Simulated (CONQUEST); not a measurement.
Runs of CONQUEST 1.3 on CdTe. It takes space group F-43m (No. 216, cubic). The conventional cell has a = 6.410 Å, b = 6.410 Å, c = 6.410 Å, α = 90.00°, β = 90.00°, γ = 90.00°. Around Te (site symmetry -43m) lie 4 Cd at 2.78 Å. Cd (site symmetry -43m) is surrounded by 4 Te at 2.78 Å. 

```tsv
task	level	potentials or basis	spin	cell	k mesh	smearing	optimiser	max steps of the ions	gap on the mesh (eV)	pressure (GPa)	V0 of scaled cells (Å³/atom)	B0 (GPa)	largest force (eV/Å)
single point	BP86	PseudoDojo NC PBEsol, SZ, grid cutoff 100 Ha	collinear, antiferromagnetic start	atoms moved at random, drawn with an rms of 0.05 Å	4 × 4 × 3	fermi-dirac 0.05 eV	-	-	0.29	10.3	-	-	0.70
equation of state	PBEsol	PseudoDojo NC PBEsol, DZP, grid of 48 × 48 × 60 points	off	as given	6 × 6 × 4	fermi-dirac 0.05 eV	-	-	-	-	34.63	(a)	-
equation of state	LDA	PseudoDojo NC LDA, DZP, grid of 48 × 48 × 60 points	off	as given	6 × 6 × 4	fermi-dirac 0.05 eV	-	-	-	-	33.40	46	-
relaxation of the atoms	LDA-VWN	PseudoDojo NC LDA, DZP, grid cutoff 120 Ha	off	atoms relaxed from: atoms moved at random, drawn with an rms of 0.05 Å	4 × 4 × 3	fermi-dirac 0.027 eV	cg	30	0.80	0.7	-	-	0.05
density of states	PW91	PseudoDojo NC PBE, DZP, grid cutoff 80 Ha	off	atoms moved at random, drawn with an rms of 0.02 Å	5 × 5 × 4	fermi-dirac 0.05 eV	-	-	1.01	-	-	-	-
```

Question: Estimate the missing entries.

Answer: (a) 41.

Caveats: the basis of atomic orbitals isn't converged, which shifts pressures, moduli and gaps; spin-orbit coupling is left out, which moves the levels of the heavy elements (some runs); an odd mesh through Γ misses points on the zone boundary, where band edges often lie (some runs); the potentials were made for another functional, which shifts forces and pressure (some runs); the DZP basis gives volumes some 2 % larger than converged bases do, and moduli off by several per cent (some runs); the atomic basis is small (some runs).

A k mesh can miss the band edges, and the runs leave out spin-orbit coupling on Cd, Te.

Run times: 5 timed runs behind this took 16 s to 5.4 min of wall time each (median 3.4 min), on one thread of AMD EPYC 9R14 (Zen 4) or Intel Xeon Platinum 8488C (Sapphire Rapids). Of these: BP86 single point, 16 s; LDA-VWN relaxation, 3.4 min; LDA equation of state, 3.8 min; PBEsol equation of state, 5.4 min. This isn't a like-for-like benchmark. The hosts were shared with other jobs, which can slow a run.
